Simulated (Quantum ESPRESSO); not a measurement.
# NbB2 (P6/mmm) in Quantum ESPRESSO: reference runs

Aim: a first look at NbB2 with PBE, on the cell as given and on a disturbed one.

Everything below comes from runs of Quantum ESPRESSO 7.5. Logs are shortened: lines on timing, memory, paths and dates and some standing lists are left out, and cuts for length are marked.

## 1. The crystal as given

The structure is hexagonal, space group P6/mmm (No. 191). Conventional cell: a = 3.086 Å, b = 3.086 Å, c = 3.306 Å, α = 90.00°, β = 90.00°, γ = 120.00°. Nb (site symmetry 6/mmm) is surrounded by 12 B at 2.43 Å. Around B (site symmetry -6m2) lie 3 B at 1.78 Å.

## 2. Single point, PBE

Contents of pw.in:

```
&CONTROL
  calculation = 'scf'
  prefix = 'pwscf'
  outdir = './tmp'
  pseudo_dir = './pseudo'
  tprnfor = .true.
  tstress = .true.
  disk_io = 'nowf'
/
&SYSTEM
  ibrav = 0
  nat = 3
  ntyp = 2
  ecutwfc = 55
  ecutrho = 440
  nbnd = 16
  occupations = 'smearing'
  smearing = 'fd'
  degauss = 0.00367493
/
&ELECTRONS
  conv_thr = 6d-10
  electron_maxstep = 120
  mixing_beta = 0.5
/
ATOMIC_SPECIES
Nb    92.9064 Nb.pbe-spn-kjpaw_psl.0.3.0.UPF
B     10.8100 b_pbe_v1.4.uspp.F.UPF
CELL_PARAMETERS angstrom
   3.0860000000    0.0000000000    0.0000000000
  -1.5430000000    2.6725543961    0.0000000000
   0.0000000000    0.0000000000    3.3060000000
ATOMIC_POSITIONS crystal
Nb     0.0000000000    0.0000000000    0.0000000000
B      0.6666666667    0.3333333333    0.5000000000
B      0.3333333333    0.6666666667    0.5000000000
K_POINTS automatic
10 10 8 0 0 0
```

Potentials or basis: SSSP 1.3 efficiency PBE.

Command:

```
$ OMP_NUM_THREADS=1 pw.x -in pw.in > pw.out
```

pw.out:

```text
This program is part of the open-source Quantum ESPRESSO suite
     for quantum simulation of materials; please cite
         "P. Giannozzi et al., J. Phys.:Condens. Matter 21 395502 (2009);
         "P. Giannozzi et al., J. Phys.:Condens. Matter 29 465901 (2017);
         "P. Giannozzi et al., J. Chem. Phys. 152 154105 (2020);
     in publications or presentations arising from this work. More details at

     file Nb.pbe-spn-kjpaw_psl.0.3.0.UPF: wavefunction(s)  4S 4P renormalized
     Message from routine setup:
     using ibrav=0 with symmetry is DISCOURAGED, use correct ibrav instead

     G-vector sticks info
     --------------------
     sticks:   dense  smooth     PW     G-vecs:    dense   smooth      PW
     Sum        1039     511    163                28727    10151    1739

     Using Slab Decomposition

     bravais-lattice index     =            0
     lattice parameter (alat)  =       5.8317  a.u.
     unit-cell volume          =     184.0017 (a.u.)^3
     number of atoms/cell      =            3
     number of atomic types    =            2
     number of electrons       =        19.00
     number of Kohn-Sham states=           16
     kinetic-energy cutoff     =      55.0000  Ry
     charge density cutoff     =     440.0000  Ry
     scf convergence threshold =      6.0E-10
     mixing beta               =       0.5000
     number of iterations used =            8  plain     mixing
     Exchange-correlation=  SLA  PW   PBX  PBC
                           (   1   4   3   4   0   0   0)

     celldm(1)=   5.831695  celldm(2)=   0.000000  celldm(3)=   0.000000
     celldm(4)=   0.000000  celldm(5)=   0.000000  celldm(6)=   0.000000

     crystal axes: (cart. coord. in units of alat)
               a(1) = (   1.000000   0.000000   0.000000 )
               a(2) = (  -0.500000   0.866025   0.000000 )
               a(3) = (   0.000000   0.000000   1.071290 )

     reciprocal axes: (cart. coord. in units 2 pi/alat)
               b(1) = (  1.000000  0.577350 -0.000000 )
               b(2) = (  0.000000  1.154701  0.000000 )
               b(3) = (  0.000000 -0.000000  0.933454 )

     PseudoPot. # 1 for Nb read from file:
     Nb.pbe-spn-kjpaw_psl.0.3.0.UPF
     Pseudo is Projector augmented-wave + core cor, Zval = 13.0
     Generated using "atomic" code by A. Dal Corso  v.5.0.99 svn rev. 10869
     Shape of augmentation charge: PSQ
     Using radial grid of 1227 points,  6 beta functions with:
                l(1) =   0
                l(2) =   0
                l(3) =   1
                l(4) =   1
                l(5) =   2
                l(6) =   2
     Q(r) pseudized with 0 coefficients

     PseudoPot. # 2 for B  read from file:
     b_pbe_v1.4.uspp.F.UPF
     Pseudo is Ultrasoft + core correction, Zval =  3.0
     Generated by new atomic code, or converted to UPF format
     Using radial grid of  781 points,  4 beta functions with:
                l(1) =   0
                l(2) =   0
                l(3) =   1
                l(4) =   1
     Q(r) pseudized with  8 coefficients,  rinner =    1.100   1.100   1.100

     atomic species   valence    mass     pseudopotential
     Nb               13.00    92.90640     Nb( 1.00)
     B                 3.00    10.81000     B ( 1.00)

     24 Sym. Ops., with inversion, found

   Cartesian axes

     site n.     atom                  positions (alat units)
         1        Nb     tau(   1) = (   0.0000000   0.0000000   0.0000000  )
         2        B      tau(   2) = (   0.5000000   0.2886751   0.5356448  )
         3        B      tau(   3) = (  -0.0000000   0.5773503   0.5356448  )

     number of k points=    70  Fermi-Dirac smearing, width (Ry)=  0.0037
                       cart. coord. in units 2pi/alat
        k(    1) = (   0.0000000   0.0000000   0.0000000), wk =   0.0025000
        k(    2) = (   0.0000000   0.0000000   0.1166818), wk =   0.0050000
        k(    3) = (   0.0000000   0.0000000   0.2333636), wk =   0.0050000
        k(    4) = (   0.0000000   0.0000000   0.3500454), wk =   0.0050000
        k(    5) = (   0.0000000   0.0000000  -0.4667272), wk =   0.0025000
        k(    6) = (   0.0000000   0.1154701   0.0000000), wk =   0.0150000
[... 62 lines left out ...]
        k(   69) = (   0.3000000   0.5196152   0.3500454), wk =   0.0300000
        k(   70) = (   0.3000000   0.5196152  -0.4667272), wk =   0.0150000

     Dense  grid:    28727 G-vectors     FFT dimensions: (  40,  40,  45)

     Smooth grid:    10151 G-vectors     FFT dimensions: (  27,  27,  30)

     Check: negative core charge=   -0.000001

     Initial potential from superposition of free atoms

     starting charge      18.9973, renormalised to      19.0000
     Starting wfcs are   18 randomized atomic wfcs

     Self-consistent Calculation

     iteration #  1     ecut=    55.00 Ry     beta= 0.50
     Davidson diagonalization with overlap
     ethr =  1.00E-02,  avg # of iterations =  3.2

     total energy              =    -346.89888992 Ry
     estimated scf accuracy    <       0.84845780 Ry

     iteration #  2     ecut=    55.00 Ry     beta= 0.50
     Davidson diagonalization with overlap
     ethr =  4.47E-03,  avg # of iterations =  2.2

     total energy              =    -347.13931754 Ry
     estimated scf accuracy    <       0.34667393 Ry

     iteration #  3     ecut=    55.00 Ry     beta= 0.50
     Davidson diagonalization with overlap
     ethr =  1.82E-03,  avg # of iterations =  1.6

     total energy              =    -347.21316774 Ry
     estimated scf accuracy    <       0.00433907 Ry

     iteration #  4     ecut=    55.00 Ry     beta= 0.50
     Davidson diagonalization with overlap
     ethr =  2.28E-05,  avg # of iterations =  3.7

     total energy              =    -347.21429510 Ry
     estimated scf accuracy    <       0.00026269 Ry

     iteration #  5     ecut=    55.00 Ry     beta= 0.50
     Davidson diagonalization with overlap
     ethr =  1.38E-06,  avg # of iterations =  3.4
[... 8 lines left out ...]
     total energy              =    -347.21436785 Ry
     estimated scf accuracy    <       0.00000052 Ry

     iteration #  7     ecut=    55.00 Ry     beta= 0.50
     Davidson diagonalization with overlap
     ethr =  2.76E-09,  avg # of iterations =  4.0

     total energy              =    -347.21436824 Ry
     estimated scf accuracy    <       0.00000004 Ry

     iteration #  8     ecut=    55.00 Ry     beta= 0.50
     Davidson diagonalization with overlap
     ethr =  2.05E-10,  avg # of iterations =  2.1

     total energy              =    -347.21436825 Ry
     estimated scf accuracy    <          2.5E-09 Ry

     iteration #  9     ecut=    55.00 Ry     beta= 0.50
     Davidson diagonalization with overlap
     ethr =  1.32E-11,  avg # of iterations =  2.2

     End of self-consistent calculation

          k = 0.0000 0.0000 0.0000 (  1263 PWs)   bands (ev):

   -36.9094 -13.1049 -12.6346 -12.6346   4.4844  14.4990  14.4990  14.5202
    15.6692  20.1344  20.1344  22.0082  22.0082  23.2118  23.2118  23.3323

          k = 0.0000 0.0000 0.1167 (  1239 PWs)   bands (ev):

   -36.9058 -13.1615 -12.6301 -12.6301   4.7370  13.6227  14.6759  14.6759
    16.4546  19.2995  19.2995  21.4723  21.4723  23.3126  24.4315  24.4315

          k = 0.0000 0.0000 0.2334 (  1251 PWs)   bands (ev):

   -36.8975 -13.2954 -12.6194 -12.6194   5.4242  12.2151  15.1995  15.1995
    17.6654  18.1362  18.1362  20.2045  20.2045  23.2644  26.4459  26.6780

          k = 0.0000 0.0000 0.3500 (  1262 PWs)   bands (ev):

   -36.8891 -13.4257 -12.6086 -12.6086   6.3176  10.8733  16.0398  16.0398
    17.3548  17.3548  18.7395  18.7395  18.8861  23.2156  26.3732  28.9198

          k = 0.0000 0.0000-0.4667 (  1262 PWs)   bands (ev):

   -36.8856 -13.4787 -12.6041 -12.6041   6.8325  10.2087  16.8702  16.8702
    17.0852  17.0852  17.6759  17.6759  19.4844  23.1952  26.3448  30.0223

          k = 0.0000 0.1155 0.0000 (  1246 PWs)   bands (ev):

   -36.9004 -13.0921 -12.7127 -12.6521   4.6908  13.9902  14.5577  14.6768
    15.3362  20.0320  20.6179  20.9543  21.2329  24.0444  24.1094  24.5111
[... 76 lines left out ...]
          k = 0.0000 0.4619 0.1167 (  1275 PWs)   bands (ev):

   -36.8209 -13.3317 -13.0317 -12.7918   7.3865   9.9412  13.9475  14.2255
    14.5575  19.7427  19.8936  21.4246  22.0019  25.3836  26.0460  28.4311

          k = 0.0000 0.4619 0.2334 (  1264 PWs)   bands (ev):

   -36.8129 -13.3110 -13.1489 -12.7774   7.4922   9.9678  13.4985  14.1548
    14.6527  19.3424  20.5340  22.1358  22.9794  24.3815  26.6494  29.8754

          k = 0.0000 0.4619 0.3500 (  1261 PWs)   bands (ev):

   -36.8049 -13.2906 -13.2631 -12.7630   7.3986  10.5242  12.9325  13.4816
    15.0387  19.8793  21.0312  23.0047  23.0915  24.0396  26.4736  30.2182

          k = 0.0000 0.4619-0.4667 (  1264 PWs)   bands (ev):

   -36.8015 -13.3111 -13.2808 -12.7570   7.3204  11.0233  12.7270  12.9104
    15.2007  20.8456  21.2033  21.8493  23.5332  24.7496  25.8599  30.2671

          k = 0.0000-0.5774 0.0000 (  1278 PWs)   bands (ev):

   -36.8151 -13.4107 -12.9693 -12.8146   8.2531   9.0089  13.5719  14.3480
    14.5782  19.1879  20.6059  21.4785  22.0811  24.9354  26.2560  27.7227

          k = 0.0000-0.5774 0.1167 (  1274 PWs)   bands (ev):

   -36.8118 -13.4017 -13.0179 -12.8086   8.5039   8.7043  13.9201  14.1395
    14.3763  19.8612  19.8918  21.5296  22.7698  24.7451  26.4837  28.2349

          k = 0.0000-0.5774 0.2334 (  1276 PWs)   bands (ev):

   -36.8039 -13.3798 -13.1336 -12.7938   8.1004   9.1856  13.3531  14.1976
    14.6261  19.3531  21.4340  21.6575  23.4105  24.3898  26.5898  29.5480

          k = 0.0000-0.5774 0.3500 (  1264 PWs)   bands (ev):

   -36.7959 -13.3578 -13.2467 -12.7790   7.6071  10.0839  12.7567  13.5161
    15.2176  20.0100  21.7931  23.0892  23.3104  24.1049  25.7864  30.3005

          k = 0.0000-0.5774-0.4667 (  1264 PWs)   bands (ev):

   -36.7926 -13.3487 -13.2930 -12.7729   7.4241  10.6316  12.5424  12.9904
    15.4402  21.0216  21.8518  22.4890  23.9507  23.9979  25.3857  29.3227

          k = 0.1000 0.1732 0.0000 (  1259 PWs)   bands (ev):

   -36.8843 -13.0689 -12.8461 -12.6894   5.0885  13.2332  14.4167  14.8710
    15.0506  19.6956  20.1227  20.7217  21.4605  24.9015  25.1545  25.1987

          k = 0.1000 0.1732 0.1167 (  1260 PWs)   bands (ev):

   -36.8808 -13.1236 -12.8400 -12.6845   5.3085  13.3284  13.7912  14.4510
    15.9880  18.3810  20.1401  21.1212  21.9806  24.6127  24.9793  25.2665

          k = 0.1000 0.1732 0.2334 (  1261 PWs)   bands (ev):

   -36.8726 -13.2528 -12.8258 -12.6726   5.8875  12.5618  13.5743  14.5029
    17.0026  17.1890  19.5344  20.8210  21.8652  25.0046  25.7746  25.8995

          k = 0.1000 0.1732 0.3500 (  1266 PWs)   bands (ev):

   -36.8643 -13.3786 -12.8120 -12.6606   6.5787  11.5183  13.8419  14.4985
    16.4850  17.9910  19.4403  19.9622  20.9132  25.1335  26.8830  27.4963

          k = 0.1000 0.1732-0.4667 (  1264 PWs)   bands (ev):

   -36.8608 -13.4297 -12.8062 -12.6557   6.9265  11.0643  13.9558  14.4766
    16.2745  18.4810  19.5756  19.8455  20.0556  25.1553  27.2572  28.1452

          k = 0.1000 0.2887 0.0000 (  1264 PWs)   bands (ev):
[... 154 lines left out ...]
          k = 0.3000 0.5196 0.1167 (  1270 PWs)   bands (ev):

   -36.8017 -13.2351 -13.0884 -13.0026   8.9215   9.8583  10.8925  14.5401
    15.2418  19.0497  19.4513  20.7865  25.4322  25.8198  28.9359  29.5256

          k = 0.3000 0.5196 0.2334 (  1268 PWs)   bands (ev):

   -36.7938 -13.2151 -13.1161 -13.0700   8.6419   9.5547  11.4549  14.5494
    14.7312  20.0658  21.1452  21.2984  24.7664  25.0078  27.3984  29.0236

          k = 0.3000 0.5196 0.3500 (  1273 PWs)   bands (ev):

   -36.7859 -13.2277 -13.1946 -13.0515   8.3110   9.2545  12.2428  14.4647
    14.5450  20.8385  22.3234  22.7193  24.3595  24.4241  25.7214  28.1360

          k = 0.3000 0.5196-0.4667 (  1266 PWs)   bands (ev):

   -36.7826 -13.2730 -13.1863 -13.0438   8.1731   9.1323  12.6416  14.3912
    14.5204  21.0786  23.1876  23.2874  23.8227  24.6901  24.9943  27.6128

     the Fermi energy is    18.8281 ev

!    total energy              =    -347.21436825 Ry
     estimated scf accuracy    <          9.8E-11 Ry
     smearing contrib. (-TS)   =      -0.00072486 Ry
     internal energy E=F+TS    =    -347.21364339 Ry

     The total energy is F=E-TS. E is the sum of the following terms:
     one-electron contribution =      -4.67891683 Ry
     hartree contribution      =      15.70519989 Ry
     xc contribution           =     -35.13290619 Ry
     ewald contribution        =    -114.61422812 Ry
     one-center paw contrib.   =    -208.49279212 Ry

     convergence has been achieved in   9 iterations

     Forces acting on atoms (cartesian axes, Ry/au):

     atom    1 type  1   force =     0.00000000    0.00000000   -0.00000000
     atom    2 type  2   force =     0.00000000    0.00000000   -0.00000000
     atom    3 type  2   force =     0.00000000    0.00000000   -0.00000000

     Total force =     0.000000     Total SCF correction =     0.000000

     Computing stress (Cartesian axis) and pressure

          total   stress  (Ry/bohr**3)                   (kbar)     P=       61.48
   0.00043223   0.00000000  -0.00000000           63.58        0.00       -0.00
   0.00000000   0.00043223   0.00000000            0.00       63.58        0.00
  -0.00000000   0.00000000   0.00038942           -0.00        0.00       57.29

=------------------------------------------------------------------------------=
   JOB DONE.
=------------------------------------------------------------------------------=
```

Wall time 21 s (1 thread of Arm Neoverse V2, shared host); peak memory 0.16 GiB.

What came out:

```
Free energy            : -4724.0921 eV
Pressure               : 6.1 GPa
Band gap on the k mesh : none (metal or under the smearing width)
```

## 3. Single point, PBE (atoms moved at random, drawn with an rms of 0.05 Å)

pw.in, as its differences from that of step 2:

```diff
@@ -33,5 +33,5 @@
 ATOMIC_POSITIONS crystal
-Nb     0.0000000000    0.0000000000    0.0000000000
-B      0.6666666667    0.3333333333    0.5000000000
-B      0.3333333333    0.6666666667    0.5000000000
+Nb    -0.0018930000   -0.0058310000    0.0104350000
+B      0.6603580000    0.3300920000    0.4948110000
+B      0.3403960000    0.6555260000    0.5180550000
 K_POINTS automatic
```

Potentials or basis: SSSP 1.3 efficiency PBE.

Command:

```
$ OMP_NUM_THREADS=1 pw.x -in pw.in > pw.out
```

pw.out:

```text
This program is part of the open-source Quantum ESPRESSO suite
     for quantum simulation of materials; please cite
         "P. Giannozzi et al., J. Phys.:Condens. Matter 21 395502 (2009);
         "P. Giannozzi et al., J. Phys.:Condens. Matter 29 465901 (2017);
         "P. Giannozzi et al., J. Chem. Phys. 152 154105 (2020);
     in publications or presentations arising from this work. More details at

     file Nb.pbe-spn-kjpaw_psl.0.3.0.UPF: wavefunction(s)  4S 4P renormalized

     G-vector sticks info
     --------------------
     sticks:   dense  smooth     PW     G-vecs:    dense   smooth      PW
     Sum        1039     511    163                28727    10151    1739

     Using Slab Decomposition

     bravais-lattice index     =            0
     lattice parameter (alat)  =       5.8317  a.u.
     unit-cell volume          =     184.0017 (a.u.)^3
     number of atoms/cell      =            3
     number of atomic types    =            2
     number of electrons       =        19.00
     number of Kohn-Sham states=           16
     kinetic-energy cutoff     =      55.0000  Ry
     charge density cutoff     =     440.0000  Ry
     scf convergence threshold =      6.0E-10
     mixing beta               =       0.5000
     number of iterations used =            8  plain     mixing
     Exchange-correlation=  SLA  PW   PBX  PBC
                           (   1   4   3   4   0   0   0)

     celldm(1)=   5.831695  celldm(2)=   0.000000  celldm(3)=   0.000000
     celldm(4)=   0.000000  celldm(5)=   0.000000  celldm(6)=   0.000000
[... 45 lines left out ...]
         1        Nb     tau(   1) = (   0.0010225  -0.0050498   0.0111789  )
         2        B      tau(   2) = (   0.4953120   0.2858681   0.5300859  )
         3        B      tau(   3) = (   0.0126330   0.5677022   0.5549870  )

     number of k points=   404  Fermi-Dirac smearing, width (Ry)=  0.0037

     Number of k-points >= 100: set verbosity='high' to print them.

     Dense  grid:    28727 G-vectors     FFT dimensions: (  40,  40,  45)

     Smooth grid:    10151 G-vectors     FFT dimensions: (  27,  27,  30)

     Check: negative core charge=   -0.000001

     Initial potential from superposition of free atoms

     starting charge      18.9973, renormalised to      19.0000
     Starting wfcs are   18 randomized atomic wfcs

     Self-consistent Calculation

     iteration #  1     ecut=    55.00 Ry     beta= 0.50
     Davidson diagonalization with overlap
     ethr =  1.00E-02,  avg # of iterations =  3.0

     total energy              =    -346.89471433 Ry
     estimated scf accuracy    <       0.85179965 Ry
[... 50 lines left out ...]
     iteration #  9     ecut=    55.00 Ry     beta= 0.50
     Davidson diagonalization with overlap
     ethr =  1.22E-11,  avg # of iterations =  2.4

     End of self-consistent calculation

     Number of k-points >= 100: set verbosity='high' to print the bands.

     the Fermi energy is    18.8517 ev

!    total energy              =    -347.21127899 Ry
     estimated scf accuracy    <          8.5E-11 Ry
     smearing contrib. (-TS)   =      -0.00062399 Ry
     internal energy E=F+TS    =    -347.21065499 Ry

     The total energy is F=E-TS. E is the sum of the following terms:
     one-electron contribution =      -4.71079721 Ry
     hartree contribution      =      15.72249827 Ry
     xc contribution           =     -35.13459716 Ry
     ewald contribution        =    -114.59488132 Ry
     one-center paw contrib.   =    -208.49287757 Ry

     convergence has been achieved in   9 iterations

     Forces acting on atoms (cartesian axes, Ry/au):

     atom    1 type  1   force =     0.00406472   -0.00154399   -0.00810325
     atom    2 type  2   force =     0.02624691   -0.01153895    0.02222572
     atom    3 type  2   force =    -0.03031163    0.01308294   -0.01412247

     Total force =     0.051865     Total SCF correction =     0.000001

     Computing stress (Cartesian axis) and pressure

          total   stress  (Ry/bohr**3)                   (kbar)     P=       66.91
   0.00047847  -0.00000672   0.00000693           70.39       -0.99        1.02
  -0.00000672   0.00046397  -0.00000209           -0.99       68.25       -0.31
   0.00000693  -0.00000209   0.00042205            1.02       -0.31       62.09

=------------------------------------------------------------------------------=
   JOB DONE.
=------------------------------------------------------------------------------=
```

Run time: 94 s. Hardware: 1 thread of Arm Neoverse V2, shared host; peak memory 0.27 GiB.

What came out:

* Free energy: -4724.0501 eV
* Pressure: 6.7 GPa
* Largest force: 0.933 eV/Å
* Band gap on the k mesh: none (metal or under the smearing width)

Forces on the atoms (eV/Å):
```
Nb   0.105 -0.040 -0.208
B    0.675 -0.297  0.571
B   -0.779  0.336 -0.363
```

Stress tensor (GPa, compression positive):
```
 7.04 -0.10  0.10
-0.10  6.83 -0.03
 0.10 -0.03  6.21
```

Levels at points of the mesh, in eV from the Fermi level:
```tsv
k point	band 5	band 6	band 7	band 8	band 9	band 10	band 11	band 12	band 13	band 14
(0.00, 0.00, 0.00)	-14.37	-4.57	-4.34	-4.15	-3.17	1.23	1.33	2.97	3.39	3.87
(0.00, 0.00, -0.50)	-12.02	-8.65	-2.35	-2.00	-1.61	-1.58	-1.17	-1.13	0.64	4.32
(0.00, -0.50, 0.00)	-10.53	-9.88	-5.37	-4.51	-4.29	0.34	1.85	2.64	3.25	6.09
(0.00, -0.50, -0.50)	-11.47	-8.14	-6.31	-5.82	-3.47	2.18	3.00	3.56	4.98	5.19
(0.50, -0.50, 0.00)	-10.77	-9.75	-5.16	-4.44	-4.13	0.29	1.40	2.61	3.18	6.19
(-0.50, 0.00, 0.00)	-10.49	-9.90	-5.40	-4.52	-4.34	0.35	1.93	2.64	3.26	6.07
(0.50, -0.50, -0.50)	-11.32	-8.43	-6.27	-6.00	-3.27	2.13	3.00	3.73	5.08	5.30
(-0.50, 0.00, -0.50)	-11.50	-8.08	-6.33	-5.79	-3.50	2.19	3.00	3.55	4.96	5.17
```
